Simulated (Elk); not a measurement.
# TiTe (P6_3/mmc) in Elk: further runs

One crystal, TiTe, is run at these levels: LDA; tasks: equation of state.

Everything below comes from runs of Elk 11.2.3 (patched build). Logs are shortened: lines on timing, memory, paths and dates and some standing lists are left out, and cuts for length are marked.

## Step 1: The structure

The structure is hexagonal, space group P6_3/mmc (No. 194). The conventional cell has a = 3.842 Å, b = 3.842 Å, c = 6.403 Å, α = 90.00°, β = 90.00°, γ = 120.00°. Te (site symmetry -6m2) is surrounded by 6 Ti at 2.74 Å. Around Ti (site symmetry -3m) lie 6 Te at 2.74 Å.

## Step 2: Equation of state, LDA, 19.24 Å³/atom (volume scaled by 0.94)

elk.in

```
tasks
  0

xctype
  3

rgkmax
  10.0

gmaxvr
  20.0

lmaxapw
  10

lmaxo
  10

nrmtscf
  1.5

nxlo
  2

lorbcnd
  .true.

nempty
  8

epspot
  1e-06

epsengy
  1e-05

maxscl
  120

stype
  3

swidth
  0.001837466

tforce
  .true.

sppath
  './'

avec
  7.11211622904 0.00000000000 0.00000000000
  -3.55605811442 6.15927332894 0.00000000000
  0.00000000000 0.00000000000 11.85290999852

atoms
  2
  'Te.in'
  2
  0.6666666667 0.3333333333 0.7500000000   0.000 0.000 0.000
  0.3333333333 0.6666666667 0.2500000000   0.000 0.000 0.000
  'Ti.in'
  2
  0.0000000000 0.0000000000 0.5000000000   0.000 0.000 0.000
  0.0000000000 0.0000000000 0.0000000000   0.000 0.000 0.000

ngridk
  8 8 4
```

Te.in

```
 'Te'                                       : spsymb
 'tellurium'                                : spname
  -52.0000                                  : spzn
   232600.5708                              : spmass
  0.277350E-06    2.5200    40.9670    600    : rminsp, rmt, rmaxsp, nrmt
  17                                        : nstsp
   1   0   1   2.00000  T                   : nsp, lsp, ksp, occsp, spcore
   2   0   1   2.00000  T
   2   1   1   2.00000  T
   2   1   2   4.00000  T
   3   0   1   2.00000  T
   3   1   1   2.00000  T
   3   1   2   4.00000  T
   3   2   2   4.00000  T
   3   2   3   6.00000  T
   4   0   1   2.00000  T
   4   1   1   2.00000  T
   4   1   2   4.00000  T
   4   2   2   4.00000  F
   4   2   3   6.00000  F
   5   0   1   2.00000  F
   5   1   1   2.00000  F
   5   1   2   2.00000  F
   1                                        : apword
    0.1500   0  F                           : apwe0, apwdm, apwve
   0                                        : nlx
   5                                        : nlorb
   0   2                                    : lorbl, lorbord
    0.1500   0  F                           : lorbe0, lorbdm, lorbve
    0.1500   1  F
   1   2                                    : lorbl, lorbord
    0.1500   0  F                           : lorbe0, lorbdm, lorbve
    0.1500   1  F
   2   2                                    : lorbl, lorbord
    0.1500   0  F                           : lorbe0, lorbdm, lorbve
    0.1500   1  F
   2   2                                    : lorbl, lorbord
    0.1500   0  F                           : lorbe0, lorbdm, lorbve
   -1.5022   0  T
   0   2                                    : lorbl, lorbord
    0.1500   0  F                           : lorbe0, lorbdm, lorbve
   -0.5594   0  T
```

Ti.in

```
 'Ti'                                       : spsymb
 'titanium'                                 : spname
  -22.0000                                  : spzn
   87256.20317                              : spmass
  0.426401E-06    2.3200    49.1981    500    : rminsp, rmt, rmaxsp, nrmt
   9                                        : nstsp
   1   0   1   2.00000  T                   : nsp, lsp, ksp, occsp, spcore
   2   0   1   2.00000  T
   2   1   1   2.00000  T
   2   1   2   4.00000  T
   3   0   1   2.00000  F
   3   1   1   2.00000  F
   3   1   2   4.00000  F
   3   2   2   2.00000  F
   4   0   1   2.00000  F
   1                                        : apword
    0.1500   0  F                           : apwe0, apwdm, apwve
   0                                        : nlx
   5                                        : nlorb
   0   2                                    : lorbl, lorbord
    0.1500   0  F                           : lorbe0, lorbdm, lorbve
    0.1500   1  F
   1   2                                    : lorbl, lorbord
    0.1500   0  F                           : lorbe0, lorbdm, lorbve
    0.1500   1  F
   2   2                                    : lorbl, lorbord
    0.1500   0  F                           : lorbe0, lorbdm, lorbve
    0.1500   1  F
   0   2                                    : lorbl, lorbord
    0.1500   0  F                           : lorbe0, lorbdm, lorbve
   -2.2872   0  T
   1   2                                    : lorbl, lorbord
    0.1500   0  F                           : lorbe0, lorbdm, lorbve
   -1.4164   0  T
```

Potentials or basis: APW+lo converged.

On the command line:

```
OMP_NUM_THREADS=4 elk
```

INFO.OUT:

```text
┌─────────────────────────┐
│ Elk code version 11.2.3 │
└─────────────────────────┘

All units are atomic (Hartree, Bohr, etc.)

┌─────────────────────────────────────────────────┐
│ Ground-state run starting from atomic densities │
└─────────────────────────────────────────────────┘

Lattice vectors :
   7.112116229       0.000000000       0.000000000
  -3.556058114       6.159273329       0.000000000
   0.000000000       0.000000000       11.85291000

Reciprocal lattice vectors :
  0.8834480631      0.5100589770      -0.000000000
   0.000000000       1.020117954       0.000000000
   0.000000000      -0.000000000      0.5300964327

Unit cell volume      :    519.2222673
Brillouin zone volume :   0.4777341595

Muffin-tin inner radius fraction :   0.1000000000E-01

Nuclei treated as point charges

Species : 1 (Te)
 parameters loaded from : Te.in
 name : tellurium
 nuclear charge    :   -52.00000000
 electronic charge :    52.00000000
 atomic mass :    232600.5708
 muffin-tin radius :    2.520000000
 number of radial points in muffin-tin :    897
 inner part over the whole radius :   0.9849906413E-02
 number on inner part of muffin-tin    :    645
 approximate nuclear radius :   0.8944870508E-04
 number of mesh points to nuclear radius :    338
 atomic positions (lattice), magnetic fields (Cartesian) :
  1 :   0.16666667  0.33333333  0.25000000    0.00000000  0.00000000  0.00000000
  2 :  -0.16666667 -0.33333333 -0.25000000    0.00000000  0.00000000  0.00000000

Species : 2 (Ti)
 parameters loaded from : Ti.in
 name : titanium
 nuclear charge    :   -22.00000000
 electronic charge :    22.00000000
 atomic mass :    87256.20317
 muffin-tin radius :    2.320000000
 number of radial points in muffin-tin :    749
 inner part over the whole radius :   0.9882118917E-02
 number on inner part of muffin-tin    :    532
 approximate nuclear radius :   0.6805665174E-04
 number of mesh points to nuclear radius :    258
 atomic positions (lattice), magnetic fields (Cartesian) :
  1 :   0.50000000  0.00000000  0.00000000    0.00000000  0.00000000  0.00000000
  2 :   0.50000000  0.00000000  0.50000000    0.00000000  0.00000000  0.00000000

Total number of atoms per unit cell :    4
Total muffin-tin volume :    238.6787403
 ratio of muffin-tin to unit cell volume :   0.4596851009

Spin treatment :
 spin-unpolarised

Number of Bravais lattice symmetries :   24
Number of crystal symmetries         :   24
Crystal has inversion symmetry
Real symmetric eigensolver will be used

k-point grid :      8     8     4
k-point offset :    0.000000000       0.000000000       0.000000000
k-point set is reduced with full crystal symmetry group
Total number of k-points :       30

Muffin-tin radius times maximum |G+k| :    10.00000000
 using average radius
Maximum |G+k| for APW functions       :    4.132231405
Maximum (1/2)|G+k|²                   :    8.537668192
Maximum |G| for potential and density :    20.00000000
Constant for pseudocharge density :   13
 order of it for each species :   20  20
 order of it for pair densities of each species (exact exchange by exxq0 0: 24) :   20  18
Radial integration step length :    1

G-vector grid sizes :     48    48    80
Number of G-vectors :    70119

Maximum angular momentum used for
 APW functions            :   10
 outer part of muffin-tin :   10
 inner part of muffin-tin :    2

Total nuclear charge    :   -148.0000000
Total core charge       :    92.00000000
Total valence charge    :    56.00000000
Total excess charge     :    0.000000000
Total electronic charge :    148.0000000

Effective Wigner radius, rₛ :   0.9426149603

Number of empty states         :     32
Total number of valence states :     61
Total number of core states    :     92

Conduction state local-orbitals added automatically
Third-order local-orbitals added for an l without core states : F
Total number of local-orbitals :    604

Exchange-correlation functional :      3     0     0
 Perdew-Wang/Ceperley-Alder, Phys. Rev. B 45, 13244 (1992)
 gradient requirement :    0
 local density approximation (LDA)

Smearing type :    3
[... 16 lines left out ...]

Energies :
 Fermi                       :     0.23383620871588
 sum of occupied eigenvalues :     -9243.0629409954
 electron kinetic            :      16075.562747247
 core electron kinetic       :      15602.059342002
 Coulomb                     :     -30941.479314628
 Coulomb potential           :     -24745.240997676
 nuclear-nuclear             :     -1687.3397063459
 electron-nuclear            :     -33798.575220309
 Madelung                    :     -18568.858815790
 xc potential                :     -573.38469056643
 exchange                    :     -408.33994036902
 correlation                 :     -13.629665054286
 electron entropic           :    -0.11323622916225E-02
 total energy                :     -15287.887305166

Density of states at Fermi energy :    99.27666659
 (states/Hartree/unit cell)

[... 46 lines left out ...]
Estimated direct band gap   :   0.1139147820E-01
 at k-point 20

Charges :
 core                        :    92.00000000
 valence                     :    56.00000000
 interstitial                :    7.138708550
 muffin-tins (core leakage)
  species : 1 (Te)
   atom 1                    :    49.88465296     (  0.6881740945E-03)
   atom 2                    :    49.88465296     (  0.6881740945E-03)
  species : 2 (Ti)
   atom 1                    :    20.54599277     ( -0.7499678887E-06)
   atom 2                    :    20.54599277     ( -0.7499678887E-06)
 total in muffin-tins        :    140.8612915
 total calculated charge     :    147.9986327
 total charge                :    148.0000000
 error                       :   0.1367337906E-02

RMS change in Kohn-Sham potential (target) :   0.8730493141E-01 (  0.1000000000E-05)
Absolute change in total energy (target)   :   0.4287389304     (  0.1000000000E-04)

[... 13 loops left out; their totals and residuals stand in TOTENERGY.OUT and RMSDVS.OUT ...]

┌──────────────────┐
│ Loop number : 16 │
└──────────────────┘

Energies :
 Fermi                       :     0.39689395657587
 sum of occupied eigenvalues :     -9223.9813370121
 electron kinetic            :      16079.843101864
 core electron kinetic       :      15603.178898591
 Coulomb                     :     -30944.510441890
 Coulomb potential           :     -24744.354170764
 nuclear-nuclear             :     -1687.3397063459
 electron-nuclear            :     -33805.862956551
 Madelung                    :     -18572.333356508
 xc potential                :     -559.47026811202
 exchange                    :     -408.40528516215
 correlation                 :     -13.629325028461
 electron entropic           :    -0.11626108360931E-02
 total energy                :     -15286.703112827

Density of states at Fermi energy :    105.3575404
 (states/Hartree/unit cell)

Estimated indirect band gap :   0.1489546287E-02
 from k-point 16 to k-point 8
Estimated direct band gap   :   0.1329290536E-01
 at k-point 17

Charges :
 core                        :    92.00000000
 valence                     :    56.00000000
 interstitial                :    7.179884487
 muffin-tins (core leakage)
  species : 1 (Te)
   atom 1                    :    50.03347962     (  0.6562609336E-03)
   atom 2                    :    50.03347962     (  0.6562609336E-03)
  species : 2 (Ti)
   atom 1                    :    20.37657814     ( -0.7499892352E-06)
   atom 2                    :    20.37657814     ( -0.7499892352E-06)
 total in muffin-tins        :    140.8201155
 total calculated charge     :    147.9986959
 total charge                :    148.0000000
 error                       :   0.1304140653E-02

RMS change in Kohn-Sham potential (target) :   0.4113315140E-08 (  0.1000000000E-05)
Absolute change in total energy (target)   :   0.2927934474E-05 (  0.1000000000E-04)

Convergence targets achieved

┌──────────────────┐
│ Loop number : 17 │
└──────────────────┘

Energies :
 Fermi                       :     0.39689395413091
 sum of occupied eigenvalues :     -9223.9813373502
 electron kinetic            :      16079.843101405
 core electron kinetic       :      15603.178898355
 Coulomb                     :     -30944.510441695
 Coulomb potential           :     -24744.354170705
 nuclear-nuclear             :     -1687.3397063459
 electron-nuclear            :     -33805.862956326
 Madelung                    :     -18572.333356343
 xc potential                :     -559.47026805042
 exchange                    :     -408.40528515745
 correlation                 :     -13.629325028560
 electron entropic           :    -0.11626108422998E-02
 total energy                :     -15286.703113087

Density of states at Fermi energy :    105.3575404
 (states/Hartree/unit cell)

Estimated indirect band gap :   0.1489546739E-02
 from k-point 16 to k-point 8
Estimated direct band gap   :   0.1329290509E-01
 at k-point 17

Charges :
 core                        :    92.00000000
 valence                     :    56.00000000
 interstitial                :    7.179884474
 muffin-tins (core leakage)
  species : 1 (Te)
   atom 1                    :    50.03347962     (  0.6562609316E-03)
   atom 2                    :    50.03347962     (  0.6562609316E-03)
  species : 2 (Ti)
   atom 1                    :    20.37657814     ( -0.7499895105E-06)
   atom 2                    :    20.37657814     ( -0.7499895105E-06)
 total in muffin-tins        :    140.8201155
 total calculated charge     :    147.9986959
 total charge                :    148.0000000
 error                       :   0.1304140648E-02

┌──────────────────────────────┐
│ Self-consistent loop stopped │
└──────────────────────────────┘

Warning : core states of species 1 leak from the muffin-tin :   0.6562609316E-03

Wrote STATE.OUT

Forces :
 species :    1 (Te)
  atom :    1
   Hellmann-Feynman          :     0.00000000   -0.00000000    0.00000000
   IBS                       :    -0.00000000    0.00000000    0.00000000
   total force               :     0.00000000    0.00000000    0.00000000
   total magnitude           :     0.00000000
  atom :    2
   Hellmann-Feynman          :    -0.00000000    0.00000000    0.00000000
   IBS                       :     0.00000000   -0.00000000    0.00000000
   total force               :    -0.00000000    0.00000000    0.00000000
   total magnitude           :     0.00000000
 species :    2 (Ti)
  atom :    1
   Hellmann-Feynman          :    -0.00000000   -0.00000000   -0.00000000
   IBS                       :     0.00000000    0.00000000    0.00000000
   total force               :     0.00000000   -0.00000000   -0.00000000
   total magnitude           :     0.00000000
  atom :    2
   Hellmann-Feynman          :    -0.00000000   -0.00000000    0.00000000
   IBS                       :     0.00000000    0.00000000   -0.00000000
   total force               :     0.00000000   -0.00000000   -0.00000000
   total magnitude           :     0.00000000
```

Wall time 97 s (4 threads of Intel Xeon Platinum 8488C (Sapphire Rapids), shared host); peak memory 0.74 GiB.

Results:

* Free energy: -415972.3828 eV
* Band gap on the k mesh: none (metal or under the smearing width)
* Density of states at the Fermi level: 3.87 states/eV per cell

Caveat: some core charge leaks from the spheres.

[end of part 1 of 2]
